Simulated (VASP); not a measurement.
A run of VASP 6.6.1:

Contents of INCAR:

```
PREC = Accurate
ENCUT = 600
EDIFF = 1E-6
ISMEAR = -1
SIGMA = 0.05
LREAL = F
LASPH = T
NELM = 60
ALGO = Fast
ISIF = 3
LWAVE = F
LCHARG = F
GGA = BF
LUSE_VDW = T
ZAB_VDW = -1.8867
IBRION = 2
NSW = 40
EDIFFG = -0.02
```

The input KPOINTS:

```
regular mesh
0
Gamma
  8 8 8
```

File POSCAR:

```
Li2Se
1.0
    0.0000000000      3.0025000000      3.0025000000
    3.0025000000      0.0000000000      3.0025000000
    3.0025000000      3.0025000000      0.0000000000
Se Li
1 2
Direct
    0.0000000000      0.0000000000      0.0000000000
    0.7500000000      0.7500000000      0.7500000000
    0.2500000000      0.2500000000      0.2500000000
```

Potentials or basis: VASP PAW PBE potentials, release 64 (Se, Li_sv).

The run is started by

```console
$ cat potpaw_PBE.64/Se/POTCAR potpaw_PBE.64/Li_sv/POTCAR > POTCAR
$ mpirun -np 1 vasp_std > vasp.out
```

Hardware: 1 thread of AMD EPYC 9R45 (Zen 5), on a shared host.

**Question.** How long does it take, and how much memory?

**Answer.** Wall time 75 s on 1 thread of AMD EPYC 9R45 (Zen 5), with other jobs on the host, peak memory 0.44 GiB. Counts: scf iterations 20, k points 29, ion steps 1.
